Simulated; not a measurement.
The system is CaHI.

```
CELL_PARAMETERS angstrom
4.07100 0.00000 0.00000
0.00000 4.07100 0.00000
0.00000 0.00000 8.94100
ATOMIC_POSITIONS crystal
I 0.50000 0.00000 0.32500
I 0.00000 0.50000 0.67500
Ca 0.50000 0.00000 0.84000
Ca 0.00000 0.50000 0.16000
H 0.50000 0.50000 0.00000
H 0.00000 0.00000 0.00000
```

* Program: an electronic-structure code
* Task: relaxation of cell and atoms
* Functional: LDA
* Potentials or basis: built-in PAW
* Cutoff: 420 eV (not typed: the program's choice for these potentials)
* k mesh: 7 × 7 × 3
* Occupations: fermi-dirac, width 0.05 eV
* Spin: no spin polarisation

At the start: volume 24.70 Å³/atom.

How do energy, volume and symmetry change on relaxing?

It ends after 7 steps and the volume is 21.60 Å³/atom (-12.5 %); space group P4/nmm (No. 129, to 0.05 Å).

Step by step:
| step | energy change (eV) | largest force (eV/Å) | volume (Å³) |
| --- | --- | --- | --- |
| 1 | 0.0000 | 0.8248 | 148.18 |
| 2 | -0.3937 | 0.2632 | 136.45 |
| 3 | -0.4299 | 0.1358 | 129.96 |
| 4 | -0.4392 | 0.0193 | 130.27 |
| 5 | -0.4400 | 0.0075 | 130.23 |
| 6 | -0.4405 | 0.0021 | 129.60 |
| 7 | -0.4365 | 0.0023 | 129.60 |

Final structure:
```
CELL_PARAMETERS angstrom
3.92240 0.00000 0.00000
0.00000 3.92240 0.00000
0.00000 0.00000 8.42359
ATOMIC_POSITIONS crystal
I 0.50000 0.00000 0.31967
I 0.00000 0.50000 0.68033
Ca 0.50000 0.00000 0.86061
Ca 0.00000 0.50000 0.13939
H 0.50000 0.50000 0.00000
H 0.00000 0.00000 0.00000
```

Caveat: the plane-wave basis is chosen anew once the cell has moved, so the energies of steps on either side of that aren't comparable; the PAW data sets come from PBE, with cores solved anew for the run's functional, which leaves a small shift of forces and pressure.

Time and hardware: the LDA cell relaxation behind this (6 atoms in its input) took 31 s of wall time on 2 threads of AMD EPYC 7R43 (Zen 3), with a peak memory of 0.48 GiB. Launch command: `dft run input.yaml --threads 2 --pin off --max-ram 5632MiB --backend cpu --events-out ev --progress --plain --runs-dir out`. The host was shared with other jobs. The program was a development build.
